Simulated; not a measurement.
# PdPt: convergence with xc grid

Crystal: PdPt.

```
Pt Pd
1.0
     1.38340    0.79871    4.56037
    -1.38340    0.79871    4.56037
     0.00000   -1.59741    4.56037
Pt Pd
1 1
Direct
  0.50000 0.50000 0.50000
  0.00000 0.00000 0.00000
```

The cell comes from a database or a generator and needn't be the stable form of this composition.

| Property | Result |
| --- | --- |
| Program | unnamed code |
| Task | convergence study |
| Functional | r2SCAN |
| Potentials or basis | PseudoDojo stringent (PBE files) |
| Cutoff | 1143 eV |
| Density cutoff | 4572 eV |
| k mesh | 9 × 9 × 9 |
| Occupations | cold, width 0.1 eV |
| Spin | no spin polarisation |

These are the settings of the first run; the series varies xc grid, with any setting tied to it.

Hardware: 2 threads of Intel(R) Xeon(R) 6975P-C (Granite Rapids), on a shared host.

```
xc grid  energy less the tightest run, at zero smearing (meV/atom)  SCF cycles  CPU time (s)  peak memory (GiB)
      1                                                       0.01          10            12               0.48
      2                                                       0.00          10            12                0.5
      3                                                       0.00          10            12               0.54
      4                                                       0.00          10            13               0.64
      5                                                       0.00          10            13               0.78
```

Against the tightest run, the energy stays within 1 meV/atom from 1 on. The tightest run that finished is the yardstick and may itself not be fully converged.

Caveat, for the tightest run too: the meta-GGA runs on potentials made for a GGA. The run has no spin-orbit coupling, so splittings on Pt are missing.
